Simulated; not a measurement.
**A run on MnPt₃ that went wrong**

Someone meant to compute MnPt₃ with PBEsol, plane waves and PAW and wrote this input.

```yaml
crystal:
  lattice:
    - [3.897, 0.0, 0.0]
    - [0.0, 3.897, 0.0]
    - [0.0, 0.0, 3.897]
  atoms:
    - { symbol: Mn, position: [0.0, 0.0, 0.0], spin: 4.11 }
    - { symbol: Pt, position: [0.0, 0.5, 0.5], spin: 0.16 }
    - { symbol: Pt, position: [0.5, 0.0, 0.5], spin: 0.16 }
    - { symbol: Pt, position: [0.5, 0.5, 0.0], spin: 0.16 }
basis:
  ecutwfc: 420
kpoints:
  mp_grid: { grid: [12, 12, 12] }
hamiltonian:
  xc: pbesol
scf:
  occupations: { method: gaussian, width: 0.1 }
  max_iter: 2
  convergence: { accept_max_iter: true }
  initial_density: { chi_scale: 0, normalization: atom }
output:
  forces: true
  stress: true
  eigenvalues: true
  populations: true
magnetization:
  spin_polarized: true
```

Command:

```bash
dft run input.yaml --threads 1 --pin off --max-ram 2560MiB --backend cpu --events-out ev --progress --plain --runs-dir out
```

Output, shortened (HF is the Harris–Foulkes energy, dr2 the density residual in eV):

```text
Pseudopotential: Pt, paw, valence charge 18, recommended cutoff 420 eV (normal)
Crystal: 4 atoms, lattice volume = 59.182 Å³
Basis set: ecut = 420 eV, 1189 PW (Γ), exchange–correlation on 54×54×54 points (8 copies of the dense FFT grid, shifted against one another)
Bands: 45, of which v1, the nominal top of the filled ones, is band 35 counted from 1 (34 counted from 0)
Symmetry: 48 space group operations
Space group: Pm-3m (ITA 221), of the structure as read, at distance tolerance 3.9e-5 Å
k-points: 84 of 1728
PAW frozen core: Mn, regenerated for the run's functional, and the local potential with it (the file was generated under x = pbe(κ = 0.804, μ = 0.2195), c = pbe(β = 0.0667))
PAW frozen core: Pt, regenerated for the run's functional, and the local potential with it (the file was generated under x = pbe(κ = 0.804, μ = 0.2195), c = pbe(β = 0.0667))
Initial density: superposition of atomic densities
Starting moments: Σ|m| = 4.59 μB on 4 of 4 sites
SCF iter   1: HF=-41021.817011 eV  Δρ=4.64e-2 (↑4.09e-2 ↓4.64e-2) dr2=4.75e0  dr2_m=1.75e-2  M=4.168 μB ∫|m|=4.268 μB
spin=Collinear: Kerker preconditioning applied to the charge; magnetization (m = ρ↑ − ρ↓) channel mixes plain (no charge-response kernel on spin).
SCF iter   2: F=-41007.175486 eV  HF=-41023.227063 eV  Δρ=9.27e-2 (↑5.10e-2 ↓9.27e-2) dr2=1.75e1  dr2_m=3.09e-1  M=4.019 μB ∫|m|=4.093 μB
stopped at the declared iteration budget: scf.max_iter = 2 spent with dr2 = 1.8e1 eV against the standard gate 1.0e-7 eV (scf.convergence.accept_max_iter; the run is reported unconverged — every observable carries the unconverged density's error)
SCF 1 stopped at its iteration budget after 2 iterations (unconverged): F = -41007.175486 eV  dr2 = 1.75e1
SCF stopped at the declared iteration budget after 2 iterations (unconverged)
Magnetization: 4.0188 μB (36.5094 up, 32.4906 down)
Absolute magnetization: 4.0934 μB (∫|ρ↑−ρ↓|, with the PAW one-centre terms)
Per-site moments (μB) at R_I (Å): [(3.1747, 1.1366), (0.2731, 1.1366), (0.2731, 1.1366), (0.2731, 1.1366)]
Free energy (F): -41007.175486 eV
E sigma→0 (E₀):  -41007.166104 eV
Entropy (-TS):   -0.018764 eV (-4.691 meV/atom)
Fermi energy:    22.057454 eV
--- Forces (eV/Å), atoms counted from 1 ---
  atom   1  Mn    -0.00000000    -0.00000000     0.00000000
  atom   2  Pt    -0.00000000    -0.00000000     0.00000000
  atom   3  Pt     0.00000000    -0.00000000    -0.00000000
  atom   4  Pt     0.00000000    -0.00000000     0.00000000
--- Stress (GPa, compression-positive) ---
        4.356024      -0.000000       0.000000
        0.000000       4.356024       0.000000
        0.000000       0.000000       4.356024
  P = ⅓ Tr σ = 4.3560 GPa (43.560 kbar)
```

**Question.** Which fault does the input hold?
A. An atom left out of the cell, with fixed occupations
B. A smearing that washes the moments out
C. Two atoms' positions swapped
D. An unconverged density accepted at the iteration limit
E. A cutoff far under the potentials' need

**Answer.** D. The numbers come from a density that isn't self-consistent. The cure is a higher limit and no acceptance.

Fix (which also takes the starting density and starting moments of the reference run):

```diff
 crystal:
   atoms:
-    - { symbol: Mn, position: [0.0, 0.0, 0.0], spin: 4.11 }
-    - { symbol: Pt, position: [0.0, 0.5, 0.5], spin: 0.16 }
-    - { symbol: Pt, position: [0.5, 0.0, 0.5], spin: 0.16 }
-    - { symbol: Pt, position: [0.5, 0.5, 0.0], spin: 0.16 }
+    - { symbol: Mn, position: [0.0, 0.0, 0.0], spin: 4.1 }
+    - { symbol: Pt, position: [0.0, 0.5, 0.5], spin: 0.13 }
+    - { symbol: Pt, position: [0.5, 0.0, 0.5], spin: 0.13 }
+    - { symbol: Pt, position: [0.5, 0.5, 0.0], spin: 0.13 }
 scf:
-  max_iter: 2
-  convergence: { accept_max_iter: true }
-  initial_density: { chi_scale: 0, normalization: atom }
```

The mended run converges, with site moments (μB) Mn +3.73, Pt +0.15 (×3), a pressure of -4.43 GPa.

Time of the mended run: 30 s on 1 thread of Intel(R) Xeon(R) Platinum 8124M CPU @ 3.00GHz (Skylake/Cascade Lake), on a shared host, peak memory 0.64 GiB.